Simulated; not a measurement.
**CdSe2: start and end of a relaxation**

A trial structure of CdSe2 was built thus: random cell by space group and Wyckoff sites (Fm-3m, No. 225). Lengths were set from tabulated atomic sizes, so they are only a guess.

POSCAR.start

```
Cd Se
1.0
     0.00000    3.52332    3.52332
     3.52332    0.00000    3.52332
     3.52332    3.52332    0.00000
Cd Se
1 2
Direct
  0.50000 0.50000 0.50000
  0.25000 0.25000 0.25000
  0.75000 0.75000 0.75000
```

The calculation used DFT PBE, scalar-relativistic, plane waves, PAW. Cutoff 420 eV, Gaussian smearing, Γ-centred meshes. Cell and atoms relax first on a coarse mesh and then on a finer one. In between, the cell is made exact in the group found at 0.06 Å. In metals the finer mesh still leaves noise of several meV/atom or more. The steps can't lower the symmetry of their start. No spin polarisation.

POSCAR.end

```
Cd Se
1.0
     0.00000    3.35600    3.35600
     3.35600    0.00000    3.35600
     3.35600    3.35600    0.00000
Cd Se
1 2
Direct
  0.50000 0.50000 0.50000
  0.25000 0.25000 0.25000
  0.75000 0.75000 0.75000
```

The symmetry stays Fm-3m (No. 225). The end has the fluorite type. The volume per atom shrinks by 13.6 %, from 29.2 to 25.2 Å³. The shortest distance goes from 3.05 Å (Cd–Se) to 2.91 Å (Cd–Se).

```yaml
Volume_per_atom: 25.20 Å³
Density: 5.94 g/cm³
Formation_energy: +0.06 eV/atom
Gap_on_the_12×12×12_mesh_of_the_3-atom_cell: 0 eV (a metal)
```

The zero of energy is the elements' standard structures at the same level; no fitted shifts are applied. A positive value: parting into the elements would lower its energy.

The last run used Gaussian smearing of 0.10 eV. The cell is a metal run without spin; a magnetic state may lie lower. The reference form of Se is held partly by dispersion forces, which this level lacks. A structure relaxed within its symmetry needn't be a true minimum. In all, the 3 runs took 2.1 min on 1 thread of Intel(R) Xeon(R) Processor @ 2.50GHz (Skylake/Cascade Lake), with other jobs on the host. Another cell of CdSe2 relaxed alike, in Pa-3 (a Materials Project cell), lies 0.40 eV/atom lower, so this cell isn't the stable form at this level.
